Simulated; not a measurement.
The system is LaSb.

```xyz
2
Lattice="0.0000 3.2450 3.2450 3.2450 0.0000 3.2450 3.2450 3.2450 0.0000" Properties=species:S:1:pos:R:3 pbc="T T T"
La    0.0000    0.0000    0.0000
Sb    3.2450    3.2450    3.2450
```

Base run:

| Quantity | Value |
| --- | --- |
| Program | unnamed code |
| Functional | PBE |
| Potentials or basis | all-electron LAPW, scalar-relativistic |
| Cutoff | 163 eV (chosen from the basis error) |
| Basis error allowed | 0.001 eV/atom |
| k mesh | 7 × 7 × 7 |
| Occupations | gaussian, width 0.017 eV |
| Spin | no spin polarisation |

Its results: band gap on the k mesh none (metal or under the smearing width); pressure 1.5 GPa.

The run is repeated on the same cell with these changes: functional from PBE to PBEsol; occupations from gaussian, width 0.017 eV to gaussian, width 0.05 eV. What comes out?

Band gap on the k mesh none (metal or under the smearing width); pressure -0.9 GPa.

Wall time of the runs with 2 atoms in the input: PBE single point, 3.4 s; PBEsol single point, 3.4 s. They ran on 2 threads of Arm Neoverse V1. This isn't a like-for-like benchmark. The hosts were shared, so the times are rough. The program was a development build.
